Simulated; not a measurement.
Single run: TaPbSe₂

Input:

```yaml
crystal:
  lattice:
    - [3.462643, 0.0, 0.0]
    - [-1.731321, 2.998739, 0.0]
    - [0.0, 0.0, 9.411543]
  atoms:
    - { symbol: Ta, position: [0.3333, 0.6667, 0.5] }
    - { symbol: Se, position: [0.0, 0.0, 0.31] }
    - { symbol: Se, position: [0.0, 0.0, 0.69] }
    - { symbol: Pb, position: [0.0, 0.0, 0.0] }
  symmetry: { tolerance: 0.0003 }
kpoints:
  mp_grid: { grid: [6, 6, 2], shift: [0, 0, 0] }
magnetization:
  spin_polarized: false
scf:
  occupations: { method: fermi_dirac }
hamiltonian:
  pseudopotentials: { kind: paw }
  xc: pbe
basis:
  ecutwfc: 420
  xc_grid: 3
output:
  forces: true
  stress: true
  eigenvalues: true
```

Launch command:

```bash
dft run input.yaml --threads 1 --pin off --max-ram 2560MiB --backend cpu --events-out ev --progress --plain --runs-dir out
```

Origin of the cell: a database entry, scaled a little.

The smearing width isn't typed, so it takes its default of 0.1 eV.

Output (shortened):

```
SCF iter   1: F=—  HF=-32779.296456 eV  Δρ=3.80e-3  dr2=6.34e-2
SCF iter   2: F=—  HF=-32779.295933 eV  Δρ=2.14e-3  dr2=1.81e-2
SCF iter   3: F=—  HF=-32779.295774 eV  Δρ=6.23e-4  dr2=6.95e-4
SCF iter   4: F=—  HF=-32779.295729 eV  Δρ=2.25e-4  dr2=5.21e-5
SCF iter   5: F=—  HF=-32779.295724 eV  Δρ=7.21e-5  dr2=4.32e-6
SCF iter   6: F=—  HF=-32779.295727 eV  Δρ=1.28e-5  dr2=2.29e-7
SCF iter   7: F=-32779.295727 eV  HF=-32779.295727 eV  Δρ=3.45e-6  dr2=1.61e-8
SCF 1 converged in 7 iterations: F = -32779.295727 eV  dr2 = 1.61e-8
SCF converged after 7 iterations
Free energy (F): -32779.295727 eV
Harris-Foulkes:  -32779.295727 eV  (|F-HF|=1.30e-8)
Internal energy: -32779.239220 eV  (E = F + TS)
E sigma→0 (E₀):  -32779.267474 eV
Entropy (-TS):   -0.056506 eV (-14.127 meV/atom)
Fermi energy:    11.122690 eV
--- Per-component energies (eV) ---
  E_band       = -921.611854
  E_kinetic    = 889.737357
  E_local      = -7162.420944  (includes V_loc(G=0)·N_el)
  E_nonlocal   = -827.985849
  E_hartree    = 3360.511800
  E_xc         = -647.399133
  E_vxc        = -532.636412  (∫ρ·V_xc dr)
  E_paw        = -22624.338282  (= ΣΔE_a)
  E_vpaw       = -9.331126  (= ΣTr[D̂ρ^β])
  E_aug_tail   = -0.001043  (compensation charges beyond the density's cutoff)
  E_ewald      = -5767.343126
  E_smearing   = -0.056506  (= −TS)
  Σ components = -32779.295727   (vs F -32779.295727, Δ=0.00e0)
--- Forces (eV/Å), atoms counted from 1 ---
  atom   1  Ta     0.000000     0.000000     0.000000
  atom   2  Se     0.000000    -0.000000     1.854807
  atom   3  Se     0.000000    -0.000000    -1.854807
  atom   4  Pb     0.000000     0.000000     0.000000
  max |Σ_I F_I| component: 4.44e-16 eV/Å
--- Stress (GPa, compression-positive) ---
       -2.147245      -0.000000       0.000000
       -0.000000      -2.147245       0.000000
        0.000000       0.000000      -3.103079
  P = ⅓ Tr σ = -2.4659 GPa (-24.659 kbar)
```

Caveats: no moments, though an odd count or open d shells may carry them; no spin-orbit coupling, though heavy elements are present; the k mesh is coarse if the cell is a metal.

It ran for 2.4 s on 1 thread of Intel(R) Xeon(R) Platinum 8559C (Emerald Rapids), on a shared host, peak memory 0.43 GiB, from the program's own first density.
